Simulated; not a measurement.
**Hf3Ge under changes of volume**

One of the cells (20.337 Å³/atom); the others are scaled copies at fixed shape and fractional positions:

```
Hf Ge
1.0
    -2.09397    2.09397    4.63807
     2.09397   -2.09397    4.63807
     2.09397    2.09397   -4.63807
Hf Ge
3 1
Direct
  0.50000 0.50000 0.00000
  0.25000 0.75000 0.50000
  0.75000 0.25000 0.50000
  0.00000 0.00000 0.00000
```

The cell comes from a database or a generator and needn't be the stable form of this composition.

* Program: an electronic-structure code
* Functional: PBEsol
* Potentials or basis: built-in PAW
* Cutoff: 420 eV (not typed: the program's choice for these potentials)
* k mesh: 9 × 9 × 9
* Occupations: fermi-dirac, width 0.05 eV
* Spin: no spin polarisation

```csv
volume (Å³/atom),energy over the lowest point (meV/atom),pressure (GPa)
19.116,3.23,2.6
19.523,0.00,-0.1
19.930,3.23,-2.5
20.337,12.30,-4.6
20.743,?,?
21.150,45.71,-8.4
21.557,69.12,-10.0
```

Task: What does the run at 20.743 Å³/atom give?

Result: Energy over the lowest point 26.62 meV/atom; pressure -6.6 GPa.

Worked out: A Birch-Murnaghan fit of order 3 (a polynomial in V^(-2/3)) to the other rows has its minimum at 19.52 Å³/atom with B0 = V·E''(V) = 122 GPa and B' = 3.9 at fixed shape and positions, which overstates the stiffness. It gives 26.61 meV/atom at 20.743 Å³/atom, against the run's 26.62, and -dE/dV = -6.6 GPa, against -6.6.

Energies are extrapolated to zero smearing.

Caveats: the PAW data sets come from PBE, with cores solved anew for the run's functional, which leaves a small shift of forces and pressure.

Run times: 7 timed runs behind this (PBEsol single point; inputs of 4 atoms) took 12 to 14 s of wall time each (median 12 s), on one thread of Intel Xeon at 2.3 GHz. Launch command: `dft run input.yaml --threads 1 --pin off --max-ram 3584MiB --backend cpu --events-out ev --progress --plain --runs-dir out`. The hosts were shared with other jobs. The program was a development build.
